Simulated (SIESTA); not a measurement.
# VBiO4 (I4_1/a) in SIESTA: settings compared, part 2 of 2

SIESTA 5.4.2. Earlier steps stand in the parts before.

## Step 3: Single point, PBE, collinear spin, ferromagnetic start (atoms moved at random, drawn with an rms of 0.05 Å)

Contents of VBiO4.fdf:

```
SystemName                      VBiO4
SystemLabel                     VBiO4
NumberOfSpecies                 3
NumberOfAtoms                   12
%block ChemicalSpeciesLabel
  1  83 Bi
  2  23 V
  3   8 O
%endblock ChemicalSpeciesLabel

LatticeConstant                 1.0 Ang
%block LatticeVectors
    -2.5610529200     2.5610529200     5.7960647000
     2.5610529200    -2.5610529200     5.7960647000
     2.5610529200     2.5610529200    -5.7960647000
%endblock LatticeVectors
AtomicCoordinatesFormat         Fractional
%block AtomicCoordinatesAndAtomicSpecies
     0.7484500000     0.2496390000     0.5037980000  1  Bi
     0.0040330000    -0.0044870000    -0.0017110000  1  Bi
     0.2442110000     0.7541040000     0.4985550000  2  V
     0.4999910000     0.5059540000     0.0040790000  2  V
     0.4392000000     0.3263280000     0.6045010000  3  O
     0.5845710000     0.6925340000     0.6152310000  3  O
     0.7295540000     0.8302550000     0.3978710000  3  O
     0.0879210000     0.9807880000     0.4040980000  3  O
     0.6698270000     0.2738290000     0.1105280000  3  O
     0.0357530000     0.4267010000     0.1126220000  3  O
     0.3216960000     0.9264570000     0.8959210000  3  O
     0.1686190000     0.5657900000     0.8880400000  3  O
%endblock AtomicCoordinatesAndAtomicSpecies

%block kgrid.MonkhorstPack
    7   0   0  0.0
    0   7   0  0.0
    0   0   7  0.0
%endblock kgrid.MonkhorstPack
XC.Functional                   GGA
XC.Authors                      PBE
PAO.BasisSize                   DZP
PAO.EnergyShift                 0.003 Ry
Mesh.Cutoff                     800 Ry
Spin                            polarized
%block DM.InitSpin
    1   0.000
    2   0.000
    3   2.000
    4   2.000
    5   0.000
    6   0.000
    7   0.000
    8   0.000
    9   0.000
   10   0.000
   11   0.000
   12   0.000
%endblock DM.InitSpin
OccupationFunction              FD
ElectronicTemperature           0.05 eV
MaxSCFIterations                200
SCF.MustConverge                false
SCF.Mixer.Method                Pulay
SCF.Mixer.Weight                0.1
SCF.Mixer.History               10
SCF.DM.Tolerance                5.0e-05
SCF.H.Tolerance                 1.0e-03 eV
WriteForces                     true
Charge.Mulliken                 end
%block PAO.Basis
  Bi 4
  n=6 0 2
    5.784 0.000
  n=6 1 2
    8.130 0.000
  n=5 2 2
    3.882 0.000
  n=6 2 1
    8.130
  V 5
  n=3 0 2
    2.991 0.000
  n=4 0 2
    8.463 0.000
  n=3 1 2
    3.380 0.000
  n=4 1 1
    8.463
  n=3 2 2
    5.772 0.000
%endblock PAO.Basis
```

Potentials or basis: PseudoDojo 0.4 standard (PBE files), DZP (energy shift 0.003 Ry; two zetas on semicore shells).

Started as:

```
siesta VBiO4.fdf > VBiO4.out 2>&1
```

Run time: 11 min. Hardware: 1 thread of Intel Xeon Platinum 8488C (Sapphire Rapids), shared host; peak memory 0.81 GiB.

It converged, with:

```yaml
Free_energy: -12084.6243 eV
Pressure: 6.5 GPa
Largest_force: 2.176 eV/Å
Band_gap_on_the_k_mesh: 1.98 eV, indirect (least direct gap 2.00 eV)
Net_moment: 0.00 μB per cell
```

Forces in eV/Å, atoms in the order of the input:
```
Bi   0.140 -0.333  0.617
Bi   0.493 -0.257 -0.374
V   -0.385  1.398  1.622
V   -1.413  0.860 -0.723
O    0.713  0.381 -0.359
O    0.090 -0.586 -0.339
O   -0.228 -0.214  0.046
O   -0.048 -0.314  0.160
O    0.643 -1.048  1.074
O   -0.480 -0.293 -0.773
O    0.530  0.095 -1.029
O   -0.053  0.313  0.079
```

Stress tensor (GPa, compression positive):
```
7.30 2.24 0.61
2.24 5.34 0.35
0.61 0.35 6.93
```

Levels at points of the mesh, in eV from the valence-band top:
Spin up:
```
           k point  band 49  band 50  band 51  band 52  band 53  band 54  band 55  band 56
(0.00, 0.00, 0.00)    -1.00    -0.87    -0.67    -0.40     2.17     2.70     2.88     3.26
```
Spin down:
```csv
k point,band 50,band 51,band 52,band 53,band 54,band 55
"(0.00, 0.00, 0.00)",-0.87,-0.67,-0.40,2.17,2.70,2.88
```

Caveat: spin-orbit coupling is left out, which as a rule narrows the gap of such compounds by several tenths of an eV; an odd mesh through Γ misses points on the zone boundary, where band edges often lie; the basis of atomic orbitals isn't converged, which shifts pressures, moduli and gaps.

## Step 4: Single point, PBEsol, collinear spin, ferromagnetic start

Contents of VBiO4.fdf:

```
SystemName                      VBiO4
SystemLabel                     VBiO4
NumberOfSpecies                 3
NumberOfAtoms                   12
%block ChemicalSpeciesLabel
  1  83 Bi
  2  23 V
  3   8 O
%endblock ChemicalSpeciesLabel

LatticeConstant                 1.0 Ang
%block LatticeVectors
    -2.5610529200     2.5610529200     5.7960647000
     2.5610529200    -2.5610529200     5.7960647000
     2.5610529200     2.5610529200    -5.7960647000
%endblock LatticeVectors
AtomicCoordinatesFormat         Fractional
%block AtomicCoordinatesAndAtomicSpecies
     0.7500000000     0.2500000000     0.5000000000  1  Bi
     0.0000000000     0.0000000000     0.0000000000  1  Bi
     0.2500000000     0.7500000000     0.5000000000  2  V
     0.5000000000     0.5000000000     0.0000000000  2  V
     0.4380972400     0.3291035000     0.6089483300  3  O
     0.5791489100     0.6880972400     0.6089937400  3  O
     0.7201551700     0.8291489100     0.3910516700  3  O
     0.0791035000     0.9701551700     0.3910062600  3  O
     0.6708965000     0.2798448300     0.1089937400  3  O
     0.0298448300     0.4208510900     0.1089483300  3  O
     0.3119027600     0.9208965000     0.8910516700  3  O
     0.1708510900     0.5619027600     0.8910062600  3  O
%endblock AtomicCoordinatesAndAtomicSpecies

%block kgrid.MonkhorstPack
    7   0   0  0.0
    0   7   0  0.0
    0   0   7  0.0
%endblock kgrid.MonkhorstPack
XC.Functional                   GGA
XC.Authors                      PBEsol
PAO.BasisSize                   DZP
PAO.EnergyShift                 0.003 Ry
Mesh.Cutoff                     800 Ry
Spin                            polarized
%block DM.InitSpin
    1   0.000
    2   0.000
    3   2.000
    4   2.000
    5   0.000
    6   0.000
    7   0.000
    8   0.000
    9   0.000
   10   0.000
   11   0.000
   12   0.000
%endblock DM.InitSpin
OccupationFunction              FD
ElectronicTemperature           0.05 eV
MaxSCFIterations                200
SCF.MustConverge                false
SCF.Mixer.Method                Pulay
SCF.Mixer.Weight                0.1
SCF.Mixer.History               10
SCF.DM.Tolerance                5.0e-05
SCF.H.Tolerance                 1.0e-03 eV
WriteForces                     true
Charge.Mulliken                 end
%block PAO.Basis
  Bi 4
  n=6 0 2
    5.772 0.000
  n=6 1 2
    8.065 0.000
  n=5 2 2
    3.889 0.000
  n=6 2 1
    8.065
  V 5
  n=3 0 2
    2.997 0.000
  n=4 0 2
    8.412 0.000
  n=3 1 2
    3.380 0.000
  n=4 1 1
    8.412
  n=3 2 2
    5.772 0.000
%endblock PAO.Basis
```

Potentials or basis: PseudoDojo 0.4 standard (PBEsol files), DZP (energy shift 0.003 Ry; two zetas on semicore shells).

Started as:

```
siesta < VBiO4.fdf > VBiO4.out 2>&1
```

It took 8.1 min on 1 thread of Intel Xeon 6975P-C (Granite Rapids), shared host; peak memory 0.81 GiB.

Results (log left out):

* Free energy: -12062.4285 eV
* Pressure: 1.4 GPa
* Largest force: 0.102 eV/Å
* Band gap on the k mesh: 2.11 eV, indirect (least direct gap 2.12 eV)
* Net moment: 0.00 μB per cell

Forces on the atoms (eV/Å):
```
Bi   0.000  0.000  0.000
Bi   0.000  0.000  0.000
V    0.001  0.000  0.001
V   -0.001  0.000 -0.001
O    0.071  0.054  0.048
O    0.054 -0.072  0.048
O   -0.072 -0.055  0.048
O   -0.054  0.072  0.048
O    0.054 -0.072 -0.048
O    0.072  0.055 -0.048
O   -0.071 -0.054 -0.048
O   -0.054  0.072 -0.048
```

Stress tensor (GPa, compression positive):
```
1.08 0.00 0.00
0.00 1.08 0.00
0.00 0.00 1.97
```

Levels at points of the mesh, in eV from the valence-band top:
Spin up:
| k point | band 49 | band 50 | band 51 | band 52 | band 53 | band 54 | band 55 | band 56 |
| --- | --- | --- | --- | --- | --- | --- | --- | --- |
| (0.00, 0.00, 0.00) | -0.98 | -0.66 | -0.66 | -0.46 | 2.30 | 2.79 | 3.11 | 3.36 |
Spin down:
| k point | band 49 | band 50 | band 51 | band 52 | band 53 | band 54 | band 55 | band 56 |
| --- | --- | --- | --- | --- | --- | --- | --- | --- |
| (0.00, 0.00, 0.00) | -0.98 | -0.66 | -0.66 | -0.46 | 2.30 | 2.79 | 3.11 | 3.36 |

Caveat: spin-orbit coupling is left out, which as a rule narrows the gap of such compounds by several tenths of an eV; an odd mesh through Γ misses points on the zone boundary, where band edges often lie; the basis of atomic orbitals isn't converged, which shifts pressures, moduli and gaps. PBEsol gaps usually lie below the measured ones, often by a third to a half.

## Step 5: Single point, PBEsol, collinear spin, ferromagnetic start (atoms moved at random, drawn with an rms of 0.05 Å)

Changes to VBiO4.fdf since step 4:

```diff
@@ -18,14 +18,14 @@
 %block AtomicCoordinatesAndAtomicSpecies
-     0.7500000000     0.2500000000     0.5000000000  1  Bi
-     0.0000000000     0.0000000000     0.0000000000  1  Bi
-     0.2500000000     0.7500000000     0.5000000000  2  V
-     0.5000000000     0.5000000000     0.0000000000  2  V
-     0.4380972400     0.3291035000     0.6089483300  3  O
-     0.5791489100     0.6880972400     0.6089937400  3  O
-     0.7201551700     0.8291489100     0.3910516700  3  O
-     0.0791035000     0.9701551700     0.3910062600  3  O
-     0.6708965000     0.2798448300     0.1089937400  3  O
-     0.0298448300     0.4208510900     0.1089483300  3  O
-     0.3119027600     0.9208965000     0.8910516700  3  O
-     0.1708510900     0.5619027600     0.8910062600  3  O
+     0.7484500000     0.2496390000     0.5037980000  1  Bi
+     0.0040330000    -0.0044870000    -0.0017110000  1  Bi
+     0.2442110000     0.7541040000     0.4985550000  2  V
+     0.4999910000     0.5059540000     0.0040790000  2  V
+     0.4392000000     0.3263280000     0.6045010000  3  O
+     0.5845710000     0.6925340000     0.6152310000  3  O
+     0.7295540000     0.8302550000     0.3978710000  3  O
+     0.0879210000     0.9807880000     0.4040980000  3  O
+     0.6698270000     0.2738290000     0.1105280000  3  O
+     0.0357530000     0.4267010000     0.1126220000  3  O
+     0.3216960000     0.9264570000     0.8959210000  3  O
+     0.1686190000     0.5657900000     0.8880400000  3  O
 %endblock AtomicCoordinatesAndAtomicSpecies
```

Started as:

```
siesta VBiO4.fdf > VBiO4.out 2>&1
```

Wall time 8.2 min (1 thread of Intel Xeon 6975P-C (Granite Rapids), shared host); peak memory 0.81 GiB.

It converged, with:

- Free energy: -12062.2305 eV
- Pressure: 0.8 GPa
- Largest force: 2.163 eV/Å
- Band gap on the k mesh: 1.96 eV, indirect (least direct gap 1.99 eV)
- Net moment: 0.00 μB per cell

Forces on the atoms (eV/Å):
```
Bi   0.137 -0.336  0.603
Bi   0.477 -0.249 -0.379
V   -0.375  1.390  1.614
V   -1.396  0.845 -0.718
O    0.790  0.429 -0.429
O    0.145 -0.666 -0.411
O   -0.311 -0.272 -0.038
O   -0.110 -0.218  0.066
O    0.689 -1.121  1.134
O   -0.373 -0.239 -0.673
O    0.431  0.032 -0.933
O   -0.105  0.405  0.165
```

Stress tensor (GPa, compression positive):
```
 1.50  2.17  0.57
 2.17 -0.41  0.34
 0.57  0.34  1.30
```

Levels at points of the mesh, in eV from the valence-band top:
Spin up:
| k point | band 48 | band 49 | band 50 | band 51 | band 52 | band 53 | band 54 | band 55 | band 56 | band 57 |
| --- | --- | --- | --- | --- | --- | --- | --- | --- | --- | --- |
| (0.00, 0.00, 0.00) | -1.60 | -1.01 | -0.86 | -0.66 | -0.39 | 2.15 | 2.68 | 2.89 | 3.27 | 3.77 |
Spin down:
| k point | band 50 | band 51 | band 52 | band 53 | band 54 | band 55 |
| --- | --- | --- | --- | --- | --- | --- |
| (0.00, 0.00, 0.00) | -0.86 | -0.66 | -0.39 | 2.15 | 2.68 | 2.89 |

Caveat: spin-orbit coupling is left out, which as a rule narrows the gap of such compounds by several tenths of an eV; an odd mesh through Γ misses points on the zone boundary, where band edges often lie; the basis of atomic orbitals isn't converged, which shifts pressures, moduli and gaps.

## Step 6: The runs side by side

| level | potentials or basis | cell | gap on the mesh (eV) | pressure (GPa) | moment (μB) | largest force (eV/Å) |
| --- | --- | --- | --- | --- | --- | --- |
| PBE | PseudoDojo 0.4 standard (PBE files), DZP (energy shift 0.003 Ry; two zetas on semicore shells) | as given | 2.13 | 7.1 | 0.00 | 0.14 |
| PBE | PseudoDojo 0.4 standard (PBE files), DZP (energy shift 0.003 Ry; two zetas on semicore shells) | atoms moved at random, drawn with an rms of 0.05 Å | 1.98 | 6.5 | 0.00 | 2.18 |
| PBEsol | PseudoDojo 0.4 standard (PBEsol files), DZP (energy shift 0.003 Ry; two zetas on semicore shells) | as given | 2.11 | 1.4 | 0.00 | 0.10 |
| PBEsol | PseudoDojo 0.4 standard (PBEsol files), DZP (energy shift 0.003 Ry; two zetas on semicore shells) | atoms moved at random, drawn with an rms of 0.05 Å | 1.96 | 0.8 | 0.00 | 2.16 |

Alike in all rows: task single point; spin collinear, ferromagnetic start; k mesh 7 × 7 × 7; smearing fermi-dirac 0.05 eV; grid cutoff 800 Ry; energy shift 0.003 Ry.

Caveats: spin-orbit coupling is left out, which as a rule narrows the gap of such compounds by several tenths of an eV; an odd mesh through Γ misses points on the zone boundary, where band edges often lie; the basis of atomic orbitals isn't converged, which shifts pressures, moduli and gaps.

Total energies depend on the potentials used, so only differences within one code and one set of settings carry meaning.
